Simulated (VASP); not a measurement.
A run of VASP 6.6.1 is set up as follows.

File INCAR:

```
PREC     = Accurate       # precision mode
ENCUT    = 520            # plane-wave cutoff, eV
EDIFF    = 1E-6           # SCF threshold, eV
ISMEAR   = 0              # smearing method
SIGMA    = 0.1            # smearing width, eV
LREAL    = F              # projectors in reciprocal space
LASPH    = T              # aspherical terms in the spheres
NELM     = 60             # most SCF steps
ALGO     = Normal         # electronic algorithm
ISIF     = 2              # what is computed and relaxed
LWAVE    = F              # write WAVECAR
LCHARG   = T              # write CHGCAR
LDIPOL   = T            
IDIPOL   = 3            
DIPOL    = 0.5 0.5 0.418
GGA      = PE             # functional
IVDW     = 12             # dispersion correction
LELF     = T              # ELF
LVHAR    = T            
LVACPOTAV= T            
NBANDS   = 46             # bands
```

File KPOINTS:

```
regular mesh
0
Gamma
  9 9 1
```

The input POSCAR:

```
YCl
1.0
    3.6876373172      0.0000000000      0.0000000000
   -1.8438186586      3.1935875966      0.0000000000
    0.0000000000      0.0000000000     30.2242210662
Cl Y
4 4
Direct
    0.0000000000      0.0000000000      0.1488872117
    0.0000000000      0.0000000000      0.3593843001
    0.3333333333      0.1666666667      0.4771706275
    0.3333333333      0.1666666667      0.6876677159
    0.3333333333      0.6666666667      0.2073531718
    0.6666666667      0.3333333333      0.3009183400
    0.6666666667      0.8333333333      0.5356365877
    1.0000000000      0.5000000000      0.6292017558
```

Potentials or basis: VASP PAW PBE potentials, release 64 (Cl, Y_sv).

Run with:

```bash
$ cat potpaw_PBE.64/Cl/POTCAR potpaw_PBE.64/Y_sv/POTCAR > POTCAR
$ mpirun -np 1 vasp_std > vasp.out
```

Estimate the largest force.

0.025 eV/Å.

Estimate the work function of the lower face.

4.76 eV.

Forces in eV/Å, atoms in the order of the input:
```
Cl   0.000  0.000 -0.001
Cl  -0.013 -0.007  0.011
Cl   0.013  0.007 -0.011
Cl   0.000  0.000  0.001
Y    0.000  0.000  0.010
Y    0.001  0.001  0.025
Y   -0.001 -0.001 -0.025
Y    0.000  0.000 -0.010
```

The PBE+D3(BJ) single point behind this (8 atoms in its input) took 7 min on one MPI rank of Intel Xeon 6975P-C (Granite Rapids). The host was shared with other jobs.
